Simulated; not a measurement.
# TiS2: one candidate of a structure search, part 2 of 3

The task: take a trial cell of TiS2 to zero force and stress.

DFT PBE, scalar-relativistic, plane waves, PAW. Earlier steps stand in the parts before.

### Step 3. Relaxation on the finer mesh

input.yaml

```yaml
crystal:
  lattice:
    - [0.0, 4.90423965, 4.90423965]
    - [4.90423965, 0.0, 4.90423965]
    - [4.90423965, 4.90423965, 0.0]
  atoms:
    - { symbol: Ti, position: [0.625, 0.625, 0.125] }
    - { symbol: Ti, position: [0.625, 0.125, 0.625] }
    - { symbol: Ti, position: [0.125, 0.625, 0.625] }
    - { symbol: Ti, position: [0.625, 0.625, 0.625] }
    - { symbol: S, position: [0.87242094, 0.87242094, 0.87242094] }
    - { symbol: S, position: [0.86726281, 0.37757906, 0.37757906] }
    - { symbol: S, position: [0.37757906, 0.37757906, 0.86726281] }
    - { symbol: S, position: [0.37757906, 0.86726281, 0.37757906] }
    - { symbol: S, position: [0.37757906, 0.37757906, 0.37757906] }
    - { symbol: S, position: [0.38273719, 0.87242094, 0.87242094] }
    - { symbol: S, position: [0.87242094, 0.38273719, 0.87242094] }
    - { symbol: S, position: [0.87242094, 0.87242094, 0.38273719] }
basis:
  ecutwfc: 420
kpoints:
  mp_grid: { grid: [8, 8, 8] }
hamiltonian:
  xc: pbe
scf:
  occupations: { method: gaussian, width: 0.1 }
output:
  forces: true
  stress: true
  eigenvalues: true
  write_density: true
  write_potential: true
  elf: true
  volumetric_format: npy
relax:
  adjacent_minimum: "off"
  f_tol: 0.01
  max_steps: 80
  cell: { stress_tol: 0.05 }
```

Run with:

```bash
dft run input.yaml --threads 1 --pin off --max-ram 2560MiB --backend cpu --events-out ev --progress --plain --runs-dir out
```

What it wrote:

```text
Warning: RAYON_NUM_THREADS=1 ignored (pool sized by the plan → 1); use --threads N
Engine: dft, x86_64-unknown-linux-gnu
Pseudopotentials: kind: paw
Pseudopotential: Ti, paw, valence charge 12, recommended cutoff 420 eV (normal), Ti.paw
Pseudopotential: S, paw, valence charge 6, recommended cutoff 420 eV (normal), S.paw
Functional definition: PBE
  parameter kappa = 0.804
  parameter beta = 0.06672455060314922
  exchange = pbe_x(kappa = kappa, mu = beta*pi^2/3)
  correlation = pbe_c(beta = beta)
Crystal: 12 atoms, lattice volume = 235.909 Å³
Basis set: ecut = 420 eV, 4645 PW (Γ), exchange–correlation on 96×96×96 points (8 copies of the dense FFT grid, shifted against one another)
Bands: 60, of which v1, the nominal top of the filled ones, is band 48 counted from 1 (47 counted from 0)
Symmetry: 48 space group operations
Space group: Fd-3m (ITA 227), of the structure as read, at distance tolerance 6.2e-5 Å
k-points: 29 of 512
Non-local potential: Ti, projectors of the file, l = 0: 3, l = 1: 2, l = 2: 3, l = 3: 1
Non-local potential: S, projectors of the file, l = 0: 2, l = 1: 2, l = 2: 2
PAW form: soft (Blöchl's): semilocal exchange-correlation on the pseudo side does not see the compensation charge
PAW one-centre angular grid: Ti, 590 points (default); XC on 64 Gauss nodes
PAW one-centre angular grid: S, 110 points (default); XC on 64 Gauss nodes
Initial density: superposition of atomic densities (neutral atoms: chi_scale 0, normalization atom), corrected by the library's trained network
Initial wavefunctions: pseudopotential atomic-orbital guess
Functional: x = pbe(κ = 0.804, μ = 0.2195149727645171), c = pbe(β = 0.06672455060314922)
SCF iter   1: F=—  HF=-17230.534951 eV  |F-HF|=—  |Δ(HF+E_count)|=         —  Δρ=3.48e-3  dr2=4.13e-2  ethr=1.77e-3  ⟨swp⟩=5.0  Hψ=6347  notcnv=0
preconditioner: auto → Resta (q_TF=auto, 2.349 Å⁻¹)  ε∞=9.9  [insulator: Δε(μ)=0.151 eV  Ē_g=6.473 eV  σ=0.100 eV  W_gap=0.69  n_scr=58 (ndim 8)  ℏωp=19.3 eV  f_vac=0.020  D(μ)=0.37/eV (n_scr^D=0)  ε∞_Penn≈9.9]
SCF iter   2: F=—  HF=-17230.529763 eV  |F-HF|=—  |Δ(HF+E_count)|=   5.19e-3  Δρ=2.63e-3  dr2=2.28e-2  ethr=4.30e-5  ⟨swp⟩=3.0  Hψ=3478  notcnv=0  defer=140
preconditioner: auto → Kerker (q_TF=auto, 2.349 Å⁻¹)  [metal: Δε(μ)=0.093 eV  Ē_g=6.415 eV  σ=0.100 eV  W_gap=0.47  n_scr=58 (ndim 8)  ℏωp=19.3 eV  f_vac=0.020  D(μ)=0.46/eV (n_scr^D=0)]
SCF iter   3: F=—  HF=-17230.527408 eV  |F-HF|=—  |Δ(HF+E_count)|=   2.36e-3  Δρ=1.13e-3  dr2=3.49e-3  ethr=2.37e-5  ⟨swp⟩=2.0  Hψ=2084  notcnv=0  defer=140
SCF iter   4: F=—  HF=-17230.526930 eV  |F-HF|=—  |Δ(HF+E_count)|=   4.78e-4  Δρ=1.95e-4  dr2=1.87e-4  ethr=3.64e-6  ⟨swp⟩=2.0  Hψ=2519  notcnv=0  defer=140
SCF iter   5: F=—  HF=-17230.526877 eV  |F-HF|=—  |Δ(HF+E_count)|=   5.34e-5  Δρ=7.77e-5  dr2=2.66e-5  ethr=1.95e-7  ⟨swp⟩=2.0  Hψ=2508  notcnv=0  defer=140
SCF iter   6: F=—  HF=-17230.526703 eV  |F-HF|=—  |Δ(HF+E_count)|=   1.74e-4  Δρ=1.79e-5  dr2=1.21e-6  ethr=2.77e-8  ⟨swp⟩=2.2  Hψ=2443  notcnv=0  defer=126
SCF iter   7: F=—  HF=-17230.526704 eV  |F-HF|=—  |Δ(HF+E_count)|=   8.74e-7  Δρ=5.31e-6  dr2=1.35e-7  ethr=1.26e-9  ⟨swp⟩=2.0  Hψ=2456  notcnv=0  defer=108
SCF iter   8: F=-17230.526704 eV  HF=-17230.526704 eV  |F-HF|=4.44e-9  |Δ(HF+E_count)|=   1.27e-7  Δρ=1.78e-6  dr2=1.61e-8  ethr=1.04e-10  ⟨swp⟩=12.6  Hψ=11409  notcnv=0
SCF 1 converged in 8 iterations: F = -17230.526704 eV  dr2 = 1.61e-8
relax step   1: F+E_penalty+E_count = -17230.52670365 eV  Δ(F+E_penalty+E_count) = +0.000e0 eV  max|allowed force component| = 5.678e-2 eV/Å  Δτ_max = 0.0000 Å  P = +0.708 GPa  Ω = 235.909 Å³  (8 SCF iters, dr2 threshold 1.00e-7 eV, accepted)
Crystal: 12 atoms, lattice volume = 236.688 Å³
Initial density: handed on by an earlier stage of this run
Initial wavefunctions: those handed on with the density
iter 1 solved again at ethr=3.63e-6 eV; its pass at ethr=3.10e-3 eV (dr2=3.49e-3 eV) is discarded
SCF iter   1: F=—  HF=-17230.531131 eV  |F-HF|=—  |Δ(HF+E_count)|=         —  Δρ=7.13e-4  dr2=3.25e-3  ethr=3.63e-6  ⟨swp⟩=2.7  Hψ=7110  notcnv=0
preconditioner: auto → Resta (q_TF=auto, 2.347 Å⁻¹)  ε∞=10.0  [insulator: Δε(μ)=0.116 eV  Ē_g=6.424 eV  σ=0.100 eV  W_gap=0.57  n_scr=58 (ndim 8)  ℏωp=19.3 eV  f_vac=0.020  D(μ)=0.44/eV (n_scr^D=0)  ε∞_Penn≈10.0]
SCF iter   2: F=—  HF=-17230.530925 eV  |F-HF|=—  |Δ(HF+E_count)|=   2.06e-4  Δρ=6.33e-4  dr2=1.25e-3  ethr=3.39e-6  ⟨swp⟩=2.0  Hψ=2365  notcnv=0
SCF iter   3: F=—  HF=-17230.530751 eV  |F-HF|=—  |Δ(HF+E_count)|=   1.74e-4  Δρ=1.59e-4  dr2=2.01e-4  ethr=1.30e-6  ⟨swp⟩=2.0  Hψ=2363  notcnv=0
SCF iter   4: F=—  HF=-17230.530505 eV  |F-HF|=—  |Δ(HF+E_count)|=   2.46e-4  Δρ=4.50e-5  dr2=9.55e-6  ethr=2.09e-7  ⟨swp⟩=2.0  Hψ=2431  notcnv=0
SCF iter   5: F=-17230.530504 eV  HF=-17230.530504 eV  |F-HF|=5.76e-8  |Δ(HF+E_count)|=   5.11e-7  Δρ=1.03e-5  dr2=5.32e-7  ethr=1.25e-9  ⟨swp⟩=7.6  Hψ=12205  notcnv=0
SCF 2 converged in 5 iterations: F = -17230.530504 eV  dr2 = 5.32e-7
relax step   2: F+E_penalty+E_count = -17230.53050427 eV  Δ(F+E_penalty+E_count) = -3.801e-3 eV  max|allowed force component| = 1.029e-2 eV/Å  Δτ_max = 0.0065 Å  P = +0.024 GPa  Ω = 236.688 Å³  energy of the carried Pulay correction = -4.177e-5 eV  (5 SCF iters, dr2 threshold 1.20e-6 eV, accepted)
Crystal: 12 atoms, lattice volume = 237.513 Å³
iter 1 solved again at ethr=1.50e-6 eV; its pass at ethr=3.10e-3 eV (dr2=1.44e-3 eV) is discarded
SCF iter   1: F=—  HF=-17230.531054 eV  |F-HF|=—  |Δ(HF+E_count)|=         —  Δρ=4.04e-4  dr2=1.24e-3  ethr=1.50e-6  ⟨swp⟩=3.0  Hψ=7641  notcnv=0
preconditioner: auto → Resta (q_TF=auto, 2.346 Å⁻¹)  ε∞=10.0  [insulator: Δε(μ)=0.120 eV  Ē_g=6.411 eV  σ=0.100 eV  W_gap=0.58  n_scr=58 (ndim 8)  ℏωp=19.3 eV  f_vac=0.021  D(μ)=0.43/eV (n_scr^D=0)  ε∞_Penn≈10.0]
SCF iter   2: F=—  HF=-17230.530935 eV  |F-HF|=—  |Δ(HF+E_count)|=   1.19e-4  Δρ=3.63e-4  dr2=4.04e-4  ethr=1.29e-6  ⟨swp⟩=2.0  Hψ=2345  notcnv=0
SCF iter   3: F=—  HF=-17230.530884 eV  |F-HF|=—  |Δ(HF+E_count)|=   5.03e-5  Δρ=1.26e-4  dr2=1.47e-4  ethr=4.21e-7  ⟨swp⟩=2.0  Hψ=2288  notcnv=0
SCF iter   4: F=—  HF=-17230.530865 eV  |F-HF|=—  |Δ(HF+E_count)|=   1.97e-5  Δρ=5.64e-5  dr2=3.11e-5  ethr=1.53e-7  ⟨swp⟩=2.1  Hψ=2313  notcnv=0
SCF iter   5: F=—  HF=-17230.530808 eV  |F-HF|=—  |Δ(HF+E_count)|=   5.67e-5  Δρ=1.46e-5  dr2=2.03e-6  ethr=3.24e-8  ⟨swp⟩=2.0  Hψ=2427  notcnv=0
SCF iter   6: F=—  HF=-17230.530675 eV  |F-HF|=—  |Δ(HF+E_count)|=   1.33e-4  Δρ=2.33e-6  dr2=2.75e-8  ethr=2.12e-9  ⟨swp⟩=2.0  Hψ=2463  notcnv=0
SCF iter   7: F=-17230.530676 eV  HF=-17230.530676 eV  |F-HF|=3.53e-9  |Δ(HF+E_count)|=   5.99e-8  Δρ=5.55e-7  dr2=8.50e-10  ethr=6.89e-12  ⟨swp⟩=8.0  Hψ=9702  notcnv=0
SCF 3 converged in 7 iterations: F = -17230.530676 eV  dr2 = 8.50e-10
relax step   3: F+E_penalty+E_count = -17230.53067553 eV  Δ(F+E_penalty+E_count) = -1.713e-4 eV  max|allowed force component| = 2.227e-3 eV/Å  Δτ_max = 0.0046 Å  P = -0.041 GPa  Ω = 237.513 Å³  energy of the carried Pulay correction = -8.591e-5 eV  (7 SCF iters, dr2 threshold 6.62e-9 eV, accepted)
Initial wavefunctions: pseudopotential atomic-orbital guess (no wavefunctions were taken with the density)
iter 1 solved again at ethr=5.87e-8 eV; its pass at ethr=3.10e-3 eV (dr2=5.64e-5 eV) is discarded
SCF iter   1: F=—  HF=-17230.530831 eV  |F-HF|=—  |Δ(HF+E_count)|=         —  Δρ=4.71e-5  dr2=1.13e-7  ethr=5.87e-8  ⟨swp⟩=3.4  Hψ=11001  notcnv=0
preconditioner: auto → Resta (q_TF=auto, 2.346 Å⁻¹)  ε∞=10.0  [insulator: Δε(μ)=0.116 eV  Ē_g=6.407 eV  σ=0.100 eV  W_gap=0.56  n_scr=58 (ndim 8)  ℏωp=19.3 eV  f_vac=0.021  D(μ)=0.44/eV (n_scr^D=0)  ε∞_Penn≈10.0]
SCF iter   2: F=—  HF=-17230.530730 eV  |F-HF|=—  |Δ(HF+E_count)|=   1.00e-4  Δρ=2.38e-5  dr2=3.03e-8  ethr=1.18e-10  ⟨swp⟩=2.0  Hψ=2733  notcnv=0
SCF iter   3: F=—  HF=-17230.530757 eV  |F-HF|=—  |Δ(HF+E_count)|=   2.73e-5  Δρ=2.26e-6  dr2=1.91e-8  ethr=3.15e-11  ⟨swp⟩=2.0  Hψ=2668  notcnv=0
SCF iter   4: F=—  HF=-17230.530757 eV  |F-HF|=—  |Δ(HF+E_count)|=   4.09e-9  Δρ=3.13e-7  dr2=1.78e-10  ethr=1.99e-11  ⟨swp⟩=2.0  Hψ=2115  notcnv=0
SCF iter   5: F=-17230.530757 eV  HF=-17230.530757 eV  |F-HF|=2.22e-10  |Δ(HF+E_count)|=   1.13e-9  Δρ=1.55e-7  dr2=1.01e-10  ethr=1.00e-12  ⟨swp⟩=6.8  Hψ=8112  notcnv=0
SCF 4 converged in 5 iterations: F = -17230.530757 eV  dr2 = 1.01e-10
relax step   4: F+E_penalty+E_count = -17230.53075748 eV  Δ(F+E_penalty+E_count) = -8.195e-5 eV  max|allowed force component| = 2.221e-3 eV/Å  Δτ_max = 0.0000 Å  P = -0.041 GPa  Ω = 237.513 Å³  stress off target by 4.09e-2 GPa  SCF on the basis re-selected at this cell (its energy is not comparable with the rows above)  (5 SCF iters)
basis re-selected at this cell: Δ(F+E_penalty+E_count) = -8.195e-5 eV, ΔP = -0.000 GPa vs the last step (what re-selecting the basis moved, of the pressure what is left beyond the Pulay correction that the steps carried, after the strain that the cell walked since its last selection, with what the two solves' SCF thresholds leave and, on support functions, any second-order correction that the steps lacked; it is no measure of the basis error at this ecutwfc). This SCF's stress stands 4.09e-2 GPa from its target on what of the cell is left free (relax.cell.stress_tol is 5.00e-2 GPa) and its largest allowed force component is 2.22e-3 eV/Å (relax.f_tol is 1.00e-2 eV/Å): within both
SCF converged after 5 iterations
Free energy (F): -17230.530757 eV
Harris-Foulkes:  -17230.530757 eV  (|F-HF|=2.22e-10)
Internal energy: -17230.528547 eV  (E = F + TS)
E sigma→0 (E₀):  -17230.529652 eV
Entropy (-TS):   -0.002211 eV (-0.184 meV/atom)
Fermi energy:    7.205323 eV
--- Per-component energies (eV) ---
  E_band       = -900.798606
  E_kinetic    = 1938.279173
  E_local      = -6450.515135  (includes V_loc(G=0)·N_el)
  E_nonlocal   = 250.809345
  E_hartree    = 2631.961964
  E_xc         = -1168.786859
  E_vxc        = -1189.802110  (∫ρ·V_xc dr)
  E_paw        = -8986.840419  (= ΣΔE_a)
  E_vpaw       = -713.495020  (= ΣTr[D̂ρ^β])
  E_aug_tail   = 0.000513  (compensation charges beyond the density's cutoff)
  E_ewald      = -5445.437128
  E_smearing   = -0.002211  (= −TS)
  E_closure    = -0.000000  (closes the sum)
  Σ components = -17230.530757   (vs F -17230.530757, Δ=0.00e0)
--- Forces (eV/Å), atoms counted from 1 ---
  atom   1  Ti     0.00000000    -0.00000000     0.00000000
  atom   2  Ti     0.00000000    -0.00000000    -0.00000000
  atom   3  Ti     0.00000000    -0.00000000     0.00000000
  atom   4  Ti     0.00000000    -0.00000000    -0.00000000
  atom   5  S      0.00222109     0.00222109     0.00222109
  atom   6  S     -0.00222109     0.00222109     0.00222109
  atom   7  S      0.00222109     0.00222109    -0.00222109
  atom   8  S      0.00222109    -0.00222109     0.00222109
  atom   9  S     -0.00222109    -0.00222109    -0.00222109
  atom  10  S      0.00222109    -0.00222109    -0.00222109
  atom  11  S     -0.00222109     0.00222109    -0.00222109
  atom  12  S     -0.00222109    -0.00222109     0.00222109
  max |Σ_I F_I| component: 2.99e-17 eV/Å
--- Stress (GPa, compression-positive) ---
       -0.040927      -0.000000      -0.000000
       -0.000000      -0.040927       0.000000
       -0.000000      -0.000000      -0.040927
  P = ⅓ Tr σ = -0.0409 GPa (-0.409 kbar)
--- Band table (eV; the first three rows and the last of 29) ---
  k-point 0: bands = ["-50.3322", "-50.3229", "-50.3229", "-50.3229", "-26.6566", "-26.5933", "-26.5933", "-26.5933", "-26.5626", "-26.5626", "-26.5272", "-26.5272", "-26.5272", "-26.5270", "-26.5270", "-26.5270", "-6.2850", "-4.6596", "-4.6504", "-4.6504", "-4.6504", "-4.5941", "-4.5941", "-4.5941", "2.0460", "2.0875", "2.0875", "2.0875", "3.0760", "3.0760", "3.2390", "4.3244", "4.3244", "4.6749", "4.6749", "4.6749", "5.2383", "5.2383", "5.2383", "5.7109", "5.7109", "5.7109", "5.7446", "5.7446", "5.7446", "6.9816", "6.9816", "7.3328", "7.3328", "7.3328", "7.6071", "8.0998", "8.0998", "8.0998", "8.7716", "8.7716", "8.7716", "9.0569", "9.0569", "9.0569"]
  k-point 1: bands = ["-50.3319", "-50.3232", "-50.3229", "-50.3229", "-26.6537", "-26.5927", "-26.5919", "-26.5919", "-26.5622", "-26.5622", "-26.5308", "-26.5290", "-26.5290", "-26.5271", "-26.5271", "-26.5270", "-6.2408", "-4.7381", "-4.6646", "-4.6646", "-4.6613", "-4.5860", "-4.5822", "-4.5822", "2.1206", "2.1523", "2.1523", "2.2343", "3.0916", "3.0916", "3.2709", "4.2970", "4.2970", "4.6333", "4.6372", "4.6372", "5.1438", "5.2360", "5.2360", "5.5516", "5.5516", "5.5658", "5.7555", "5.7555", "5.7788", "6.9703", "7.0518", "7.0518", "7.3471", "7.3471", "7.7241", "8.1684", "8.1684", "8.2468", "8.7709", "8.7715", "8.7715", "9.0450", "9.0450", "9.0555"]
  k-point 2: bands = ["-50.3312", "-50.3239", "-50.3229", "-50.3229", "-26.6463", "-26.5902", "-26.5882", "-26.5882", "-26.5605", "-26.5605", "-26.5409", "-26.5343", "-26.5343", "-26.5271", "-26.5271", "-26.5270", "-6.1135", "-4.9459", "-4.6885", "-4.6885", "-4.6748", "-4.5780", "-4.5639", "-4.5639", "2.3153", "2.3323", "2.3323", "2.6575", "3.1334", "3.1334", "3.3457", "4.1955", "4.1955", "4.5478", "4.5632", "4.5632", "4.8717", "5.0014", "5.0014", "5.2033", "5.4701", "5.4701", "5.8073", "5.8073", "5.9303", "6.2662", "7.0144", "7.0144", "7.4935", "7.4935", "7.9568", "8.3236", "8.3236", "8.4036", "8.7688", "8.7691", "8.7691", "9.0157", "9.0157", "9.0384"]
  k-point 28: bands = ["-50.3276", "-50.3276", "-50.3229", "-50.3229", "-26.6093", "-26.6093", "-26.5712", "-26.5712", "-26.5600", "-26.5600", "-26.5522", "-26.5522", "-26.5357", "-26.5357", "-26.5343", "-26.5343", "-5.4335", "-5.4335", "-5.0199", "-5.0199", "-4.5636", "-4.5636", "-4.5028", "-4.5028", "3.1245", "3.1245", "3.1793", "3.1793", "3.4382", "3.4382", "3.6966", "3.6966", "3.8812", "3.8812", "4.2649", "4.2649", "4.5446", "4.5446", "4.8427", "4.8427", "5.3580", "5.3580", "5.4186", "5.4186", "5.8553", "5.8553", "6.1102", "6.1102", "8.1367", "8.1367", "8.2004", "8.2004", "8.7036", "8.7036", "8.7983", "8.7983", "9.1079", "9.1079", "9.2278", "9.2278"]
--- Relaxed structure (3 steps of the walk, 3 accepted, 1 SCFs on fresh bases) ---
  F+E_penalty+E_count = -17230.53075748 eV   max|allowed force component| = 2.221e-3 eV/Å   (the final SCF, on the basis selected at the relaxed cell)
  cell:  # Å, volume = 237.5126 Å³
    - [2.038148813158236e-34, 4.915324999047478, 4.915324999047478]
    - [4.915324999047478, -6.815060093997851e-34, 4.915324999047478]
    - [4.915324999047478, 4.915324999047478, -7.834134500576969e-34]
  atoms:
    - { symbol: Ti, position: [0.6249999999999999, 0.6249999999999999, 0.1250000000000001] }
    - { symbol: Ti, position: [0.6249999999999999, 0.1250000000000001, 0.6249999999999999] }
    - { symbol: Ti, position: [0.1250000000000001, 0.6249999999999999, 0.6249999999999999] }
    - { symbol: Ti, position: [0.6249999999999999, 0.6249999999999999, 0.6249999999999999] }
    - { symbol: S, position: [0.8725283359051954, 0.8725283359051954, 0.8725283359051954] }
    - { symbol: S, position: [0.8675850077155862, 0.3774716640948046, 0.3774716640948046] }
    - { symbol: S, position: [0.3774716640948046, 0.3774716640948046, 0.8675850077155862] }
    - { symbol: S, position: [0.3774716640948046, 0.8675850077155862, 0.3774716640948046] }
    - { symbol: S, position: [0.3774716640948046, 0.3774716640948046, 0.3774716640948046] }
    - { symbol: S, position: [0.38241499228441356, 0.8725283359051954, 0.8725283359051955] }
    - { symbol: S, position: [0.8725283359051954, 0.38241499228441356, 0.8725283359051955] }
    - { symbol: S, position: [0.8725283359051954, 0.8725283359051954, 0.38241499228441356] }
```

Run time: 64 s. Hardware: 1 thread of Intel Xeon 6975P-C (Granite Rapids), shared host; peak memory 0.71 GiB.

Relaxation path:

| step | E - E(step 1) (eV/cell) | largest force component (eV/Å) | pressure (GPa) | volume (Å³) |
| --- | --- | --- | --- | --- |
| 1 | 0.0000 | 0.0568 | 0.71 | 235.91 |
| 2 | -0.0038 | 0.0103 | 0.02 | 236.69 |
| 3 | -0.0040 | 0.0022 | -0.04 | 237.51 |
| 4 | -0.0041 | 0.0022 | -0.04 | 237.51 |

Step 1 is the start. Step 4 repeats the geometry before it on a plane-wave basis chosen anew for that cell, so its energy need not be comparable with the rows above.

|  | before | after | change |
| --- | --- | --- | --- |
| a (Å) | 6.936 | 6.951 | +0.2 % |
| b (Å) | 6.936 | 6.951 | +0.2 % |
| c (Å) | 6.936 | 6.951 | +0.2 % |
| volume (Å³/atom) | 19.66 | 19.79 | +0.7 % |
| shortest distance (Å) | 2.427 | 2.434 | +0.3 % |
| space group (0.01 Å) | Fd-3m | Fd-3m | same |

The run keeps the 48 symmetry operations of the start, so it could not have lowered the symmetry.

Density in a lattice plane of the grid's cell (edges 6.95 and 6.95 Å, at 0.377 of the third edge), which holds S.

Ten even steps from '0' (0.03 e/Å³) to '9' (1.12 e/Å³):
```
100013799974100014799984
410013796488410013795388
731002597249731012598359
842101259989842101259999
642100124788742100124677
321100012344432100011233
110000011112211110000011
000001111111111111111000
000012344321000123443210
000013688742100124788631
100013799986311125898984
310002695179521124883388
620001488449842112597369
731000148999842111368999
521000013577642100124677
210000000123321100011223
000000000000100000000001
000000000000000001111000
000001222100000012343210
000013577531000013688631
```
Columns run along the first of these edges and rows up along the second, over one cell in 24 and 20 even steps from the bottom left corner. Atoms in the plane (fractional): S at (0.87, 0.38), S at (0.38, 0.87), S at (0.38, 0.38), S at (0.87, 0.87).

ELF in the same plane.

Ten even steps from ' ' (0.02) to '@' (0.91):
```
**::  ::**@@@@@@%%%%@@@@##::  ::**%%%%##**##%%%%
%%**::..++%%@@##::..++@@%%**::..==%%@@**..  ==%%
@@%%++..::**@@%%--  ..##@@%%==..::##@@%%==  ..##
@@@@##::..--##@@%%++==**%%%%**::..--##@@@@##++%%
@@%%##--  ..--**%%%%%%%%%%%%**--    --##%%@@%%@@
%%##++::    ..::++##%%%%%%##++::..    ::++##%%%%
++==::..........::--==++++==--::..........::--==
      ..::==++++==--::........::--==++++--..    
      ::++##%%%%%%##++::..  ..--++##%%%%%%##==..
::    ::**%%@@@@%%%%%%**--....--**%%%%%%@@@@%%**
##::  ..**@@@@%%++++##%%**--..--**%%%%**++##@@@@
@@**..  ==%%@@%%..  --%%%%**--::++%%%%++    **@@
@@%%==  ..**@@@@**....**%%%%++::--**%%%%--  --%%
@@@@##..  ::##@@@@%%**##@@%%**--..==##%%%%**##@@
@@@@##::    --##@@@@@@@@@@%%**--....--**%%@@@@@@
%%%%++..      ..==##%%@@%%##++::      ::++##%%%%
++--..            ..--==++==::............::--==
        ..==++++--..          ..::==++++==::..  
      ..++%%@@@@%%##==..      ..++##%%@@%%##==..
::    ::##@@@@@@@@@@@@**::    ::**%%@@@@@@@@%%**
```
Columns run along the first of these edges and rows up along the second, over one cell in 24 and 20 even steps from the bottom left corner. Atoms in the plane (fractional): S at (0.87, 0.38), S at (0.38, 0.87), S at (0.38, 0.38), S at (0.87, 0.87).

Both are smooth fields of the valence electrons: close to the nuclei they are not physical.

Maxima of ELF outside the ion cores: 0.92 beside S, off the lines to its neighbours, 0.9 Å from S; 0.88 on the S–Ti line, 0.8 Å from S.

(Continued in part 3 of 3.)
